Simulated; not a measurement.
# CrSBr (Pmmn): relaxation of cell and atoms with RPBE

Aim: the relaxation of cell and atoms of CrSBr with RPBE.

All numbers are computed with an electronic-structure code; they aren't measurements. Logs are shortened: lines on timing, memory, paths and dates and some standing lists are left out, and cuts for length are marked.

## (1) The crystal as given

It takes space group Pmmn (No. 59, orthorhombic). The conventional cell has a = 3.540 Å, b = 4.755 Å, c = 8.394 Å, α = 90.00°, β = 90.00°, γ = 90.00°. Around Br (site symmetry mm2) lie 2 Cr at 2.51 Å. Around Cr (site symmetry mm2) lie 4 S at 2.39 to 2.42 Å and 2 Br at 2.51 Å. S (site symmetry mm2) has 4 Cr at 2.39 to 2.42 Å as nearest neighbours.

The cell is a database's computed one.

## (2) Relaxation of cell and atoms, RPBE, collinear spin, ferromagnetic start

input.yaml reads:

```yaml
crystal:
  lattice:
    - [3.54045614, 0.0, 0.0]
    - [0.0, 4.75547185, 0.0]
    - [0.0, 0.0, 8.39404235]
  atoms:
    - { symbol: Br, position: [0.5, 0.5, 0.33404214] }
    - { symbol: Br, position: [0.0, 0.0, 0.66595786] }
    - { symbol: Cr, position: [0.0, 0.5, 0.1212566], spin: 3.0 }
    - { symbol: Cr, position: [0.5, 0.0, 0.8787434], spin: 3.0 }
    - { symbol: S, position: [0.0, 0.0, 0.07049857] }
    - { symbol: S, position: [0.5, 0.5, 0.92950143] }
hamiltonian:
  xc: rpbe
  pseudopotentials: { kind: paw }
magnetization:
  spin_polarized: true
kpoints:
  mp_grid: { grid: [8, 6, 3] }
scf:
  occupations: { method: fermi_dirac, width: 0.05 }
output:
  forces: true
  stress: true
relax:
  f_tol: 0.01
  max_steps: 40
  cell: { stress_tol: 0.05 }
```

Potentials or basis: built-in PAW.

Started as:

```bash
> dft run input.yaml --threads 2 --pin off --max-ram 5632MiB --backend cpu --events-out ev --progress --plain --runs-dir out
```

The program printed:

```text
Warning: RAYON_NUM_THREADS=2 ignored (pool sized by the plan → 2); use --threads N
Engine: dft, x86_64-unknown-linux-gnu
Pseudopotentials: kind: paw
Pseudopotential: Br, paw, valence charge 7, recommended cutoff 420 eV (normal), Br.paw
Pseudopotential: Cr, paw, valence charge 14, recommended cutoff 420 eV (normal), Cr.paw
Pseudopotential: S, paw, valence charge 6, recommended cutoff 420 eV (normal), S.paw
Functional definition: RPBE
  parameter kappa = 0.804
  parameter beta = 0.06672455060314922
  exchange = rpbe_x(kappa = kappa, mu = beta*pi^2/3)
  correlation = pbe_c(beta = beta)
Crystal: 6 atoms, lattice volume = 141.327 Å³
Basis set: ecut = 420 eV, 2721 PW (Γ), exchange–correlation on 48×64×120 points (8 copies of the dense FFT grid, shifted against one another)
Bands: 36, of which v1, the nominal top of the filled ones, is band 27 counted from 1 (26 counted from 0)
Symmetry: 8 space group operations
Space group: Pmmn (ITA 59), of the structure as read, at distance tolerance 5.2e-5 Å
Magnetic group: BNS 59.405 (UNI 503), of the structure as read, at distance tolerance 5.2e-5 Å
k-points: 40 of 144
Non-local potential: Br, projectors of the file, l = 0: 2, l = 1: 2, l = 2: 2
Non-local potential: Cr, projectors of the file, l = 0: 3, l = 1: 2, l = 2: 3, l = 3: 1
Non-local potential: S, projectors of the file, l = 0: 2, l = 1: 2, l = 2: 2
PAW form: soft (Blöchl's): semilocal exchange-correlation on the pseudo side does not see the compensation charge
PAW frozen core: Br, regenerated for the run's functional, and the local potential with it (the file was generated under x = pbe(κ = 0.804, μ = 0.2195149727645171), c = pbe(β = 0.06672455060314922))
PAW frozen core: Cr, regenerated for the run's functional, and the local potential with it (the file was generated under x = pbe(κ = 0.804, μ = 0.2195149727645171), c = pbe(β = 0.06672455060314922))
PAW frozen core: S, regenerated for the run's functional, and the local potential with it (the file was generated under x = pbe(κ = 0.804, μ = 0.2195149727645171), c = pbe(β = 0.06672455060314922))
PAW one-centre angular grid: Br, 110 points (default); XC on 64 Gauss nodes
PAW one-centre angular grid: Cr, 590 points (default); XC on 64 Gauss nodes
PAW one-centre angular grid: S, 110 points (default); XC on 64 Gauss nodes
Initial density: superposition of atomic densities (chi_scale 0.1, normalization cell, long waves kept (reshape's long-wave potential 0.92 eV rms))
Starting moments: Σ|m| = 6 μB on 2 of 6 sites
Initial wavefunctions: pseudopotential atomic-orbital guess
Functional: x = rpbe, c = pbe(β = 0.06672455060314922)
SCF iter   1: F=—  HF=-14165.608922 eV  |F-HF|=—  |Δ(HF+E_count)|=         —  Δρ=4.83e-2 (↑4.83e-2 ↓3.53e-2)  dr2=5.34e1  dr2_m=3.78e-1  M=5.703 μB ∫|m|=6.339 μB  β_m=0.30  ethr=3.10e-3  ⟨swp⟩=10.0  Hψ=14843  notcnv=0
Mixer restart at iter 1: flushing history
preconditioner: auto → Kerker (q_TF=auto, 2.324 Å⁻¹)  [metal: Δε(μ)=0.012 eV  Ē_g=7.834 eV  σ=0.050 eV  W_gap=0.06  n_scr=30 (ndim 8)  ℏωp=19.3 eV  f_vac=0.092  D(μ)=4.13/eV (n_scr^D=26)]
spin=Collinear: Kerker preconditioning applied to the charge; magnetization (m = ρ↑ − ρ↓) channel mixes plain (no charge-response kernel on spin).
SCF iter   2: F=—  HF=-14162.447853 eV  |F-HF|=—  |Δ(HF+E_count)|=    3.16e0  Δρ=2.62e-2 (↑2.62e-2 ↓2.55e-2)  dr2=2.21e1  dr2_m=2.26e-1  M=5.989 μB ∫|m|=6.410 μB  β_m=0.48  ethr=3.10e-3  ⟨swp⟩=2.8  Hψ=5000  notcnv=0  defer=78
SCF iter   3: F=—  HF=-14160.104533 eV  |F-HF|=—  |Δ(HF+E_count)|=    2.34e0  Δρ=1.45e-2 (↑1.45e-2 ↓1.00e-2)  dr2=4.44e0  dr2_m=8.35e-2  M=6.000 μB ∫|m|=6.587 μB  β_m=0.51  ethr=3.10e-3  ⟨swp⟩=3.9  Hψ=6215  notcnv=0  defer=95
SCF iter   4: F=—  HF=-14159.519164 eV  |F-HF|=—  |Δ(HF+E_count)|=   5.85e-1  Δρ=6.34e-3 (↑6.13e-3 ↓6.34e-3)  dr2=1.26e0  dr2_m=5.96e-3  M=6.000 μB ∫|m|=6.660 μB  β_m=0.68  ethr=3.10e-3  ⟨swp⟩=2.4  Hψ=4222  notcnv=0  defer=109
SCF iter   5: F=—  HF=-14159.268990 eV  |F-HF|=—  |Δ(HF+E_count)|=   2.50e-1  Δρ=3.66e-3 (↑3.66e-3 ↓3.53e-3)  dr2=2.74e-1  dr2_m=2.13e-3  M=6.000 μB ∫|m|=6.718 μB  β_m=0.84  ethr=2.34e-3  ⟨swp⟩=3.1  Hψ=4636  notcnv=0  defer=110
[... 215 lines left out ...]
SCF converged after 13 iterations
Magnetization: 6.0000 μB (30.0000 up, 24.0000 down)
Absolute magnetization: 6.8204 μB (∫|ρ↑−ρ↓|, with the PAW one-centre terms)
Spin contamination: 0.1422 ħ² per cell (⟨S²⟩ above its minimum at these occupations)
Per-site moments (μB) at R_I (Å): [(-0.005414043487339315, 1.0528307656427038), (-0.005414043487339434, 1.052830765642703), (2.7647755318888216, 0.9933672134697765), (2.7647755318888216, 0.9933672134697771), (-0.12573954384943578, 0.9933672134697771), (-0.1257395438494355, 0.9933672134697765)]
Free energy (F): -14159.433207 eV
Harris-Foulkes:  -14159.433207 eV  (|F-HF|=1.46e-11)
Internal energy: -14159.432882 eV  (E = F + TS)
E sigma→0 (E₀):  -14159.433044 eV
Entropy (-TS):   -0.000324 eV (-0.054 meV/atom)
Fermi energy:    3.846015 eV
--- Per-component energies (eV) ---
  E_band       = -785.067159
  E_kinetic    = 1158.643473
  E_local      = -8864.590565  (includes V_loc(G=0)·N_el)
  E_nonlocal   = 356.601605
  E_hartree    = 3905.256857
  E_xc         = -1000.624399
  E_vxc        = -731.896456  (∫ρ·V_xc dr)
  E_paw        = -8114.738180  (= ΣΔE_a)
  E_vpaw       = -514.338940  (= ΣTr[D̂ρ^β])
  E_aug_tail   = 0.000746  (compensation charges beyond the density's cutoff)
  E_ewald      = -1599.688744
  E_core_change = -0.293676  (= ΣΔE_core)
  E_smearing   = -0.000324  (= −TS)
  E_closure    = -0.000000  (closes the sum)
  Σ components = -14159.433207   (vs F -14159.433207, Δ=0.00e0)
--- Forces (eV/Å), atoms counted from 1 ---
  atom   1  Br    -0.00000000    -0.00000000     0.00162347
  atom   2  Br     0.00000000     0.00000000    -0.00162347
  atom   3  Cr     0.00000000    -0.00000000    -0.00187261
  atom   4  Cr    -0.00000000     0.00000000     0.00187261
  atom   5  S      0.00000000     0.00000000    -0.00037583
  atom   6  S     -0.00000000    -0.00000000     0.00037583
  max |Σ_I F_I| component: 0.00e0 eV/Å
--- Stress (GPa, compression-positive) ---
       -0.033910      -0.000000      -0.000000
       -0.000000      -0.019442      -0.000000
       -0.000000      -0.000000       0.043135
  P = ⅓ Tr σ = -0.0034 GPa (-0.034 kbar)
--- Relaxed structure (11 steps of the walk, 10 accepted, 2 SCFs on fresh bases) ---
  F+E_penalty+E_count = -14159.43320661 eV   max|allowed force component| = 1.873e-3 eV/Å   (the final SCF, on the basis selected at the relaxed cell)
  cell:  # Å, volume = 169.6303 Å³
    - [3.5960868306373035, 0.0, 0.0]
    - [0.0, 4.7974526896925855, 0.0]
    - [0.0, 0.0, 9.832466911525335]
  atoms:
    - { symbol: Br, position: [0.49999999999999994, 0.5, 0.2900001842982442] }
    - { symbol: Br, position: [-4.136498718338764e-35, -2.636669252657035e-38, 0.709999815701756] }
    - { symbol: Cr, position: [-7.366367580603278e-36, 0.5, 0.1057683918261348] }
    - { symbol: Cr, position: [0.49999999999999994, -2.636669252657035e-38, 0.8942316081738652] }
    - { symbol: S, position: [1.8982562611554598e-35, 1.3183346263285176e-37, 0.05715755606564534] }
    - { symbol: S, position: [0.49999999999999994, 0.5, 0.9428424439343547] }
```

It took 1.9 min on 2 threads of Intel Xeon Platinum 8488C (Sapphire Rapids), shared host; peak memory 0.74 GiB.

Results:

- Free energy: -14159.4332 eV
- Relaxed volume: 28.27 Å³/atom
- Relaxed cell: a = 3.596 Å, b = 4.797 Å, c = 9.832 Å, α = 90.00°, β = 90.00°, γ = 90.00°
- Space group after relaxing (to 0.05 Å): Pmmn (No. 59)
- Energy gained by relaxing: 21.2 meV/atom
- Ionic steps: 12
- Pressure after relaxing: 0.0 GPa
- Net moment: 6.00 μB per cell
- Absolute moment: 6.82 μB per cell
- Site moments: Br -0.01; Cr +2.76; S -0.13 μB

Step by step:
```csv
step,energy change (eV),largest force (eV/Å),volume (Å³)
1,0.0000,0.1708,141.33
2,-0.0770,0.1545,153.27
3,-0.0995,0.1414,157.34
4,-0.1054,0.0314,159.35
5,-0.1059,0.0044,159.44
6,-0.1060,0.0050,160.09
7,-0.1181,0.0043,160.09
8,-0.1226,0.0061,163.26
9,-0.1251,0.0191,168.11
10,-0.1251,0.0081,168.80
11,-0.1249,0.0021,169.63
12,-0.1275,0.0019,169.63
```

Final structure:
```
Br Cr S
1.0
     3.59609    0.00000    0.00000
     0.00000    4.79745    0.00000
     0.00000    0.00000    9.83247
Br Cr S
2 2 2
Direct
  0.50000 0.50000 0.29000
  0.00000 0.00000 0.71000
  0.00000 0.50000 0.10577
  0.50000 0.00000 0.89423
  0.00000 0.00000 0.05716
  0.50000 0.50000 0.94284
```

Caveat: the volume moved by over 15 %; the plane-wave basis is chosen anew once the cell has moved, so the energies of steps on either side of that aren't comparable; this functional lacks dispersion, which binds the layers, so the pressure and a relaxed spacing across them are unreliable, and here the layers came unbound; only a ferromagnetic start was run, and an antiferromagnetic order may lie lower in energy; the PAW data sets come from PBE, with cores solved anew for the run's functional, which leaves a small shift of forces and pressure.
